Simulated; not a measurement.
# YSF: a ladder of calculations

Cell of run 1: a COD entry.

Space group P6_3/mmc (No. 194); a = 4.0513, c = 16.6700 Å, γ = 120.00°.

```csv
site,Wyckoff,site symmetry,x,y,z
Y1,2c,-6m2,0.3333,0.6667,0.2500
Y3,2a,-3m.,0.0000,0.0000,0.0000
S,4f,3m.,0.3333,0.6667,0.0852
F9,2d,-6m2,0.3333,0.6667,0.7500
F11,2b,-6m2,0.0000,0.0000,0.2500
```

One atom of each set is listed.

Relaxed positions (PBE, cell held):

Y1 (0.3333, 0.6667, 0.2500)
Y3 (0.0000, 0.0000, 0.0000)
S (0.3333, 0.6667, 0.0856)
F9 (0.3333, 0.6667, 0.7500)
F11 (0.0000, 0.0000, 0.2500)

All runs are DFT with the program (plane waves and PAW, scalar-relativistic unless spin–orbit coupling is named, Γ-centred meshes, Fermi–Dirac smearing where given) in this cell.

Run 1: PBE, atoms as given; 420 eV, 7×7×2 k-points, smearing 0.02 eV.
Run 2: PBE, atoms relaxed; 420 eV, 7×7×2 k-points, smearing 0.02 eV.
Run 3: r2SCAN, at the relaxed atoms; 500 eV, 7×7×2 k-points, smearing 0.02 eV.

```tsv
run	Y1 V_zz (η)	Y3 V_zz (η)	S V_zz (η)	F9 V_zz (η)	F11 V_zz (η)
1	4.99 (0.00)	2.65 (0.00)	0.94 (0.00)	-1.27 (0.00)	-1.19 (0.00)
2	4.84 (0.00)	2.55 (0.00)	0.91 (0.00)	-1.27 (0.00)	-1.19 (0.00)
3	?	?	?	?	?
```

V_zz in 10²¹ V/m².

(1) Estimate the row of run 3.

Answers

(1) Y1: 4.95 (0.00); Y3: 2.56 (0.00); S: 0.69 (0.00); F9: -0.87 (0.00); F11: -0.78 (0.00). It lies nearest to run 2, from whose tensors on these sites it differs by 0.41 at most (largest principal value of the difference, on F11). Taken one at a time, the functional (r2SCAN with its higher cutoff) moves the tensors on these sites by up to 0.41 (largest principal value of the change, on F11), the positions of the atoms (as given or relaxed) by 0.15 (Y1).

Without spin–orbit coupling (the program notes it for Y) the gradients can shift by some per cent, and by up to a factor of two, as the program warns.

Cost: 3 timed runs behind this (inputs of 12 atoms) took 38 to 80 s of wall time each, on one thread of Arm Neoverse N1. Launch command: `dft run input.yaml --threads 1 --pin off --max-ram 2560MiB --backend cpu --events-out ev --progress --plain --runs-dir out`. The hosts were shared, so the times are rough. The program was a development build.
